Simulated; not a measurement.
Geometry optimisation: input, command and trajectory.

```yaml
crystal:
  lattice:
    - [6.0426992776, 0.0, 0.0]
    - [0.0, 2.7294612211, 2.685339709]
    - [0.0, -2.7294612211, 2.685339709]
  atoms:
    - { symbol: Li, position: [0.5, 0.5031634829, 0.5031634829] }
    - { symbol: Li, position: [0.0, 0.5031634829, 0.5031634829] }
    - { symbol: H, position: [0.25, 0.1218669642, 0.9908536435] }
    - { symbol: H, position: [0.75, 0.9908536435, 0.1218669642] }
    - { symbol: S, position: [0.75, 1.0011874982, 0.4737649282] }
    - { symbol: S, position: [0.25, 0.4737649282, 1.0011874982] }
basis:
  ecutwfc: 420
kpoints:
  mp_grid: { grid: [4, 6, 6] }
hamiltonian:
  xc: pbesol
scf:
  occupations: { method: gaussian, width: 0.02 }
output:
  forces: true
  stress: true
  eigenvalues: true
relax:
  adjacent_minimum: "off"
  f_tol: 0.01
  max_steps: 30
  cell: { stress_tol: 0.1, fix: [volume] }
```

```bash
dft run input.yaml --threads 1 --pin off --max-ram 2560MiB --backend cpu --events-out ev --progress --plain --runs-dir out
```

Method: DFT PBEsol, scalar-relativistic, plane waves, PAW.

The volume is held at 0.97 times that of the relaxed cell.

Of 4 frames 3 are shown, positions in Å and forces in eV/Å; the SCF threshold varies from step to step. Steps run on the plane waves of an earlier cell, with a Pulay correction in the pressure. The basis is chosen afresh for the last frame, the zero of the energies, and at times for earlier ones too; energy and pressure can step there, also at an unchanged geometry. Where two frames share a geometry here, they differ by under 2 meV/atom and 0.3 GPa.

```xyz
6
Lattice="6.0427 0.0000 0.0000 0.0000 2.7295 2.6853 0.0000 -2.7295 2.6853" Properties=species:S:1:pos:R:3:forces:R:3 pbc="T T T" step=1 free_energy_over_end_meV_per_atom=0.77 pressure_GPa=1.28
Li    3.0213    0.0000    2.7023    0.0000    0.0000    0.0080
Li    0.0000    0.0000    2.7023    0.0000    0.0000    0.0080
H     1.5107   -2.3719    2.9880    0.0000   -0.2289   -0.2397
H     4.5320    2.3719    2.9880    0.0000    0.2289   -0.2397
S     4.5320    1.4396    3.9607    0.0000   -0.2179    0.2317
S     1.5107   -1.4396    3.9607    0.0000    0.2179    0.2317
6
Lattice="6.0415 0.0000 0.0000 0.0000 2.7298 2.6855 0.0000 -2.7298 2.6855" Properties=species:S:1:pos:R:3:forces:R:3 pbc="T T T" step=2 free_energy_over_end_meV_per_atom=0.14 pressure_GPa=0.96
Li    3.0208    0.0000    2.7090    0.0000    0.0000    0.0011
Li    0.0000    0.0000    2.7090    0.0000    0.0000    0.0011
H     1.5104   -2.3825    2.9815    0.0000   -0.0960   -0.1009
H     4.5311    2.3825    2.9815    0.0000    0.0960   -0.1009
S     4.5311    1.4462    3.9612    0.0000   -0.0980    0.0999
S     1.5104   -1.4462    3.9612    0.0000    0.0980    0.0999
6
Lattice="6.0429 0.0000 0.0000 0.0000 2.7302 2.6845 0.0000 -2.7302 2.6845" Properties=species:S:1:pos:R:3:forces:R:3 pbc="T T T" step=4 free_energy_over_end_meV_per_atom=0.00 pressure_GPa=0.74
Li    3.0214    0.0000    2.7097    0.0000    0.0000   -0.0011
Li    0.0000    0.0000    2.7097    0.0000    0.0000   -0.0011
H     1.5107   -2.3844    2.9768    0.0000   -0.0046   -0.0052
H     4.5322    2.3844    2.9768    0.0000    0.0046   -0.0052
S     4.5322    1.4454    3.9617    0.0000   -0.0051    0.0063
S     1.5107   -1.4454    3.9617    0.0000    0.0051    0.0063
```

The run took 12 s on 1 thread of Intel(R) Xeon(R) 6975P-C (Granite Rapids), with other jobs on the host, peak memory 0.43 GiB.